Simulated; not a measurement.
**Alloying Ge with Si**

Theory: DFT PBE, scalar-relativistic, plane waves, PAW. (420 eV cutoff, 10×6×6 k-mesh, Gaussian smearing of 0.10 eV, no spin polarisation)

Starting point, cell and atoms relaxed:

```
CELL_PARAMETERS angstrom
2.02908 3.51447 0.00000
0.00000 0.00000 6.69253
6.08724 -3.51447 0.00000
ATOMIC_POSITIONS crystal
Ge 0.50000 0.06279 0.16667
Ge 0.00000 0.06279 0.66667
Ge 0.50000 0.56279 0.83333
Ge 0.00000 0.56279 0.33333
Ge 0.50000 0.43721 0.16667
Ge 0.00000 0.43721 0.66667
Ge 0.50000 0.93721 0.83333
Ge 0.00000 0.93721 0.33333
```

Si takes some of the 8 Ge sites (atoms counted from 1 in the order above); cell and atoms are relaxed within the symmetry of each ordered start. The mixing energy is per mixed site over the two end members in this structure and cell, which needn't be the stable phases, so a gain doesn't show that the mixture is stable. These are small ordered cells, not random alloys. Gaps are Kohn–Sham gaps, read on the k-mesh where the zone wasn't searched.

End members: Ge at 23.86 Å³/atom and Si at 20.45 Å³/atom.

Question: Do Ge and Si mix with a gain or a cost in energy here?

Answer: With a cost in all cells computed: 8.8 meV/site at x = 0.125 (sites 7), 14.0 meV/site at x = 0.250 (sites 3 6), 16.8 meV/site at x = 0.250 (sites 3 4), 15.8 meV/site at x = 0.500 (sites 1 4 5 7), 17.1 meV/site at x = 0.500 (sites 3 4 5 7), 11.4 meV/site at x = 0.750 (sites 1 3 4 5 7 8).

Question: How well does Vegard's rule hold for the volume?

Answer: The excess over the straight line is -0.39 % at x = 0.125, -0.62 % at x = 0.250, -0.66 % at x = 0.250, -0.92 % at x = 0.500, -0.89 % at x = 0.500, -0.65 % at x = 0.750.

Cost: 8 runs of about 26 core-minutes in all, on Intel Xeon 6975P-C (Granite Rapids) (shared hosts).